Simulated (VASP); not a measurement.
ScGa3: band structure with PBE

The system is ScGa3.

```xyz
4
Lattice="4.0950 0.0000 0.0000 0.0000 4.0950 0.0000 0.0000 0.0000 4.0950" Properties=species:S:1:pos:R:3 pbc="T T T"
Ga    2.0475    2.0475    0.0000
Ga    2.0475    0.0000    2.0475
Ga    0.0000    2.0475    2.0475
Sc    0.0000    0.0000    0.0000
```

```
Program                : VASP 6.6.1
Task                   : band structure
Functional             : PBE
Potentials or basis    : VASP PAW PBE potentials, release 64 (Ga_h, Sc_sv)
Cutoff                 : 900 eV
k mesh                 : 7 × 7 × 7
Occupations            : fermi-dirac, width 0.05 eV
Spin                   : no spin polarisation
Further INCAR settings : ALGO = Normal; EDIFF = 1e-06
```

| Item | Value |
| --- | --- |
| Pressure | 1.5 GPa |
| Band gap along the path | none (metal or under the smearing width) |

Levels at the corners of the path, in eV from the Fermi level:
```csv
point,band 23,band 24,band 25,band 26,band 27,band 28
Γ,-1.92,-1.92,-1.92,1.75,1.75,1.75
X,-1.62,-1.20,-1.16,1.49,1.49,1.85
X,-1.62,-1.20,-1.16,1.49,1.49,1.85
M,-4.33,-0.41,-0.41,1.42,2.06,2.29
M,-4.33,-0.41,-0.41,1.42,2.06,2.29
Γ,-1.92,-1.92,-1.92,1.75,1.75,1.75
Γ,-1.92,-1.92,-1.92,1.75,1.75,1.75
R,-4.46,-3.04,-3.04,-3.04,2.36,2.55
R,-4.46,-3.04,-3.04,-3.04,2.36,2.55
X,-1.62,-1.20,-1.16,1.49,1.49,1.85
M,-4.33,-0.41,-0.41,1.42,2.06,2.29
R,-4.46,-3.04,-3.04,-3.04,2.36,2.55
```

It took 2.5 min on 1 thread of AMD EPYC 9R45 96-Core Processor (Zen 5), with other jobs on the host, peak memory 0.28 GiB.
